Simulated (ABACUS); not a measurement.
**SnP under changes of volume**

One of the cells (22.385 Å³/atom); the others are scaled copies at fixed shape and fractional positions:

```xyz
2
Lattice="-1.9203 1.9203 3.0350 1.9203 -1.9203 3.0350 1.9203 1.9203 -3.0350" Properties=species:S:1:pos:R:3 pbc="T T T"
Sn    0.0000    0.0000    0.0037
P     0.0000    0.0000    3.4684
```

The cell comes from a database or a generator and needn't be the stable form of this composition.

```yaml
Program: ABACUS 3.10.1
Functional: PBE
Potentials_or_basis: PseudoDojo NC SR 0.4.1 PBE standard
Cutoff: 1361 eV
Density_cutoff: 5442 eV
Basis: DZP LCAO (the cutoffs set its grid)
k_mesh: 10 × 10 × 10
Occupations: fermi-dirac, width 0.05 eV
Spin: no spin polarisation
```

```tsv
volume (Å³/atom)	energy over the lowest point (meV/atom)	pressure (GPa)	largest force (eV/Å)
21.042	?	?	?
21.489	31.59	6.3	0.341
21.937	16.63	4.4	0.278
22.385	6.73	2.7	0.218
22.832	1.36	1.2	0.162
23.280	0.00	-0.2	0.108
23.728	2.21	-1.4	0.058
```

Problem. What does the run at 21.042 Å³/atom give?

Solution. Energy over the lowest point 52.22 meV/atom; pressure 8.5 GPa; largest force 0.407 eV/Å.

Worked out: A Birch-Murnaghan fit of order 3 (a polynomial in V^(-2/3)) to the other rows has its minimum at 23.22 Å³/atom with B0 = V·E''(V) = 67 GPa and B' = 5.0 at fixed shape and positions, which overstates the stiffness. It gives 52.20 meV/atom at 21.042 Å³/atom, against the run's 52.22, and -dE/dV = 8.5 GPa, against 8.5.

Energies are extrapolated to zero smearing.

Caveats: the atomic orbitals were generated for these runs and aren't a published set; the basis of atomic orbitals isn't converged, which shifts pressures, moduli and gaps.

Time and hardware: 7 timed runs behind this (PBE equation of state; inputs of 2 atoms) needed 4.1 to 5 s of wall time each (median 4.7 s), on 4 MPI ranks of Intel Xeon Platinum 8581C (Emerald Rapids). Launch command: `OMP_NUM_THREADS=1 mpirun -np 4 abacus > log`. The hosts were shared with other jobs.
